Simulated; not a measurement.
Runs of the program on LaTe. It takes space group Fm-3m (No. 225, cubic). The conventional cell has a = 6.436 Å, b = 6.436 Å, c = 6.436 Å, α = 90.00°, β = 90.00°, γ = 90.00°. Around La (site symmetry m-3m) lie 6 Te at 3.22 Å. Te (site symmetry m-3m) has 6 La at 3.22 Å as nearest neighbours.

| task | level | cell | cutoff (eV) | basis error allowed | gap on the mesh (eV) | pressure (GPa) |
| --- | --- | --- | --- | --- | --- | --- |
| band structure | LDA | as given | 163 | 0.001 eV/atom | - | (a) |
| single point | PBEsol | as given | 163 | 0.001 eV/atom | none | -1.2 |
| band structure | PBEsol | as given | 163 | 0.001 eV/atom | - | -1.2 |
| single point | PBEsol | atoms moved at random, drawn with an rms of 0.05 Å | 167 | 0.001 eV/atom | none | -1.2 |
| band structure | r2SCAN | as given | 163 | 0.001 eV/atom | - | 1.7 |

Alike in all rows: potentials or basis all-electron LAPW, scalar-relativistic; no spin polarisation; k mesh 7 × 7 × 7; smearing fermi-dirac 0.05 eV.

Q: Estimate the missing entries.

A: (a) -2.5.

Caveats: spin-orbit coupling is left out, which moves the levels of the heavy elements (some runs).

A k mesh can miss the band edges, and the runs leave out spin-orbit coupling on La, Te.

A gap of «none» marks a metal or a gap under the smearing width.

Wall times with 2 atoms in the input: LDA band structure, 6.9 s; PBEsol band structure, 7.3 s; r2SCAN band structure, 10 s; PBEsol single point (2 runs), 3.4 to 41 s each. They ran on 2 threads of Arm Neoverse V1 or Arm Neoverse V2. This isn't a like-for-like benchmark. The hosts were shared with other jobs. The program was a development build.
